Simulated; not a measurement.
The system is CuWO4.

```
W Cu O
1.0
     4.69640    0.00000    0.00000
     0.20748    4.86918    0.00000
     0.73154    0.13478    5.78104
W Cu O
2 2 8
Cartesian
  5.2777 1.4113 4.7722
  0.3577 3.5926 1.0088
  2.6622 1.1956 1.9534
  2.9732 3.8083 3.8276
  1.0932 0.2623 0.5573
  4.5422 4.7417 5.2237
  1.7404 0.5483 3.5501
  3.8950 4.4557 2.2309
  3.8228 2.1220 0.7116
  1.8127 2.8819 5.0694
  4.0892 2.1178 3.7253
  1.5463 2.8862 2.0557
```

* Program: an electronic-structure code
* Task: single point
* Functional: PBEsol
* Potentials or basis: built-in PAW
* Cutoff: 420 eV (not typed: the program's choice for these potentials)
* k mesh: 6 × 6 × 5
* Occupations: fermi-dirac, width 0.05 eV
* Spin: no spin polarisation

On this cell: pressure -0.1 GPa; largest force 3.020 eV/Å; band gap on the k mesh none (metal or under the smearing width).

The same run follows on a disturbed copy (atoms moved at random, drawn with an rms of 0.05 Å):

```
CELL_PARAMETERS angstrom
4.69640 0.00000 0.00000
0.20748 4.86918 0.00000
0.73154 0.13478 5.78104
ATOMIC_POSITIONS crystal
W 0.98079 0.25791 0.82565
W 0.00984 0.73440 0.18001
Cu 0.50812 0.22695 0.33649
Cu 0.49382 0.77611 0.65809
O 0.21015 0.04364 0.09092
O 0.78807 0.94961 0.90384
O 0.27598 0.09683 0.60601
O 0.72293 0.90265 0.38799
O 0.76721 0.43611 0.11742
O 0.21763 0.56556 0.88706
O 0.74898 0.41912 0.63572
O 0.26180 0.57952 0.35575
```

Task: What does the disturbed cell give?

Result: The energy (extrapolated to zero smearing) moves by +9.3 meV/atom; pressure -1.4 GPa; largest force 2.061 eV/Å; band gap on the k mesh none (metal or under the smearing width).

Forces in eV/Å, atoms in the order of the input:
```
W    0.486 -0.034 -1.095
W    1.019  0.607  0.002
Cu  -0.636  1.699 -0.321
Cu   0.173 -1.877  0.832
O   -0.098  0.312  0.008
O   -0.491 -0.633  0.270
O   -1.286  0.722  1.189
O    0.917 -0.389 -0.704
O    0.337 -0.685 -0.345
O   -0.068  0.249 -0.189
O    0.244  0.459  0.540
O   -0.597 -0.429 -0.187
```

Stress tensor (GPa, compression positive):
```
-2.34  2.58 -0.24
 2.58 -0.04 -0.01
-0.24 -0.01 -1.88
```

Caveats: the run has no spin polarisation; semilocal functionals often make such compounds metallic where correlation or magnetic order opens a gap, which also shifts bond lengths; the PAW data sets come from PBE, with cores solved anew for the run's functional, which leaves a small shift of forces and pressure; forces of over 1 eV/Å show positions far from the minimum, so gaps and moduli don't describe the material at rest (some runs).

Cost: of two timed runs behind this (PBEsol single point; inputs of 12 atoms), the shorter needed 11 s of wall time and the longer 23 s, on 4 threads of AMD EPYC 7R43 (Zen 3). Launch command: `dft run input.yaml --threads 4 --pin off --max-ram 11264MiB --backend cpu --events-out ev --progress --plain --runs-dir out`. The hosts were shared, and the program was a development build.
